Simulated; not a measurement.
What moves the field gradients of MoS₂?

Cell of run 1: a Materials Project structure (computed, not necessarily an observed phase), taken as it stands.

```cif
data_MoS2
_symmetry_space_group_name_H-M 'P6_3/mmc'
_symmetry_Int_Tables_number 194
_cell_length_a 3.1854
_cell_length_b 3.1854
_cell_length_c 13.1784
_cell_angle_alpha 90.000
_cell_angle_beta 90.000
_cell_angle_gamma 120.000
loop_
_atom_site_label
_atom_site_type_symbol
_atom_site_symmetry_multiplicity
_atom_site_Wyckoff_symbol
_atom_site_fract_x
_atom_site_fract_y
_atom_site_fract_z
Mo Mo 2 b 0.0000 0.0000 0.2500
S S 4 f 0.3333 0.6667 0.3677
```

One atom of each set is listed.

Relaxed positions (PBE, cell held):

Mo (0.0000, 0.0000, 0.2500)
S (0.3333, 0.6667, 0.3684)

All runs are DFT with the program (plane waves and PAW, scalar-relativistic unless spin–orbit coupling is named, Γ-centred meshes, Fermi–Dirac smearing where given) in this cell. Start moments of run 1 as typed (μB): 2 on each Mo, none on the rest.

Run 1: PBE, parallel start moments, atoms as given; 420 eV, 11×11×3 k-points, smearing 0.02 eV.
Run 2: r2SCAN, parallel start moments, at the relaxed atoms; 500 eV, 11×11×3 k-points, smearing 0.02 eV.
Run 3: LDA, parallel start moments, at the relaxed atoms; 420 eV, 11×11×3 k-points, smearing 0.02 eV.

```tsv
run	Mo V_zz (η)	S V_zz (η)
1	-7.87 (0.00)	-5.74 (0.00)
2	?	?
3	-7.75 (0.00)	-5.62 (0.00)
```

V_zz in 10²¹ V/m².

**Question.** Estimate the row of run 2.

**Answer.** Mo: -7.73 (0.00); S: -5.63 (0.00). It lies nearest to run 3, from whose tensors on these sites it differs by 0.02 at most (largest principal value of the difference).

Without spin–orbit coupling (the program notes it for Mo) the gradients can shift by some per cent, and by up to a factor of two, as the program warns. Without spin–orbit coupling (the program notes it for Mo) the gradients can shift by some per cent, and by up to a factor of two, as the program warns. In run 2 the program didn't check the stability of the electronic state in full, so a lower one may lie near. In runs 1, 2, 3 the start moments die out. In run 3 the atoms aren't at the calculated equilibrium (largest force 0.49 eV/Å). The cell isn't the equilibrium one in run 3 (calculated pressure -6 GPa), and the entry's cell may itself be off.

Cost: 3 timed runs behind this (inputs of 6 atoms) needed 3.7 to 12 s of wall time each, on 4 threads of Intel Xeon 6975P-C (Granite Rapids). Launch command: `dft run input.yaml --threads 4 --pin off --max-ram 8192MiB --backend cpu --events-out ev --progress --plain --runs-dir out`. The hosts were shared with other jobs. The program was a development build.
